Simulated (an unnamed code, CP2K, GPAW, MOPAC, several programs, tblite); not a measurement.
**What each method gives for PbF4 (I4/mmm)**

PbF4 (started from an entry of an open crystallographic database), relaxed with r2SCAN+rVV10 in the unnamed code, was computed with several methods. The symmetry is I4/mmm (No. 139, tetragonal); conventional cell a = 4.276 Å, c = 7.719 Å, 14.11 Å³ an atom. Pb has 6 F at 1.97–2.14 Å; F has 1 Pb at 1.97 Å; F has 2 Pb at 2.14 Å. The values are computed, spin-unpolarised, and not measurements.

```
Pb F
1.0
    -2.13804    2.13804    3.85963
     2.13804   -2.13804    3.85963
     2.13804    2.13804   -3.85963
Pb F
1 4
Direct
  0.00000 0.00000 0.00000
  0.25547 0.25547 0.00000
  0.74453 0.74453 0.00000
  0.50000 0.00000 0.50000
  0.00000 0.50000 0.50000
```

Gaps and times are for a single point on this cell; volume and bulk modulus come from each method's own relaxation or energy curve at fixed shape, which is too stiff where a cell has free coordinates or axes. Times are rough, from shared hosts (Arm Neoverse V1), and each method has its own mesh and cell size. A double dagger marks a value from a curve with shape and coordinates held. PM6 (MOPAC), PM7 (MOPAC), GFN1-xTB (tblite), GFN2-xTB (tblite) treat a cluster of cells at its zone centre, which samples few k points: where these miss a band edge, the gap comes out too large for that reason alone. Gaps from k meshes are read at a limited set of points (mesh, symmetry points, PBE's band edges), so each method's own least gap may be somewhat smaller. xTB and the PM methods were fitted mostly to molecules, and can miss a solid's gap by electronvolts. Minimal bases can be far off for gaps. Curves at held shape can't give the bulk modulus of a layered or molecular crystal, so none is listed. GLLB-SC's gap includes the derivative discontinuity. d marks a direct gap, i an indirect one (no mark: not told apart), a dash a value that wasn't computed or didn't pass its checks.

```
                          method              kind  gap (eV)  own volume (Å³/atom)  bulk modulus (GPa)  atoms computed  processor time
light PBE (260 eV, its own mesh)  light plane-wave    2.01 i                     –                   –               5           1.6 s
               GFN1-xTB (tblite)     tight binding      1.58                13.26‡                   –              80               –
                     PM6 (MOPAC)    semi-empirical      5.50                     –                   –              80               –
                     PM7 (MOPAC)    semi-empirical      6.26                     –                   –              80               –
               GFN2-xTB (tblite)     tight binding      1.14                     –                   –              80               –
                             PBE         semilocal    2.15 i                     –                   –               5           8.5 s
                  PBE/SZV (CP2K)       small basis    1.43 i                     –                   –               5               –
                          r2SCAN         semilocal    2.70 i                     –                   –               5            19 s
                 PBE/DZVP (CP2K)       small basis    1.77 i                15.09‡                   –               5               –
                  GLLB-SC (GPAW)   model potential      4.45                     –                   –               5               –
```

Against r2SCAN (2.70 eV) the nearest gap at the points sampled is that of PBE (-0.55 eV) and the farthest that of PM7 (MOPAC) (+3.56 eV). r2SCAN is only a yardstick of convenience: semilocal gaps usually lie below measured ones, which GLLB-SC and hybrids aim to mend.

No spin-orbit coupling is included; it can move band edges with weight on the heavy atoms by tenths of an eV.
